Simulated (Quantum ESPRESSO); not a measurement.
ScCu:

```
Cu Sc
1.0
     3.25600    0.00000    0.00000
     0.00000    3.25600    0.00000
     0.00000    0.00000    3.25600
Cu Sc
1 1
Direct
  0.00000 0.00000 0.00000
  0.50000 0.50000 0.50000
```

- Program: Quantum ESPRESSO 7.5
- Task: single point
- Functional: PBE
- Potentials or basis: SSSP 1.3 efficiency PBE
- Cutoff: 816 eV
- Density cutoff: 5987 eV
- k mesh: 8 × 8 × 8
- Occupations: fermi-dirac, width 0.05 eV
- Spin: no spin polarisation

On this cell: pressure 0.3 GPa; largest force zero by symmetry; band gap on the k mesh none (metal or under the smearing width).

The same run follows on a disturbed copy (atoms moved at random, drawn with an rms of 0.05 Å):

```
Cu Sc
1.0
     3.25600    0.00000    0.00000
     0.00000    3.25600    0.00000
     0.00000    0.00000    3.25600
Cu Sc
1 1
Direct
  0.98844 0.99976 0.99453
  0.48719 0.49766 0.50036
```

What does the disturbed cell give?

The energy (extrapolated to zero smearing) moves by +0.4 meV/atom; pressure 0.3 GPa; largest force 0.070 eV/Å; band gap on the k mesh none (metal or under the smearing width).

Forces on the atoms (eV/Å):
```
Cu  -0.014 -0.023  0.065
Sc   0.014  0.023 -0.065
```

Cost: of two timed runs behind this (PBE single point; inputs of 2 atoms), the shorter took 23 s of wall time and the longer 90 s, on one thread of Arm Neoverse V1. Launch command of the longer: `OMP_NUM_THREADS=1 pw.x -in pw.in > pw.out`. The hosts were shared with other jobs, which can slow a run.
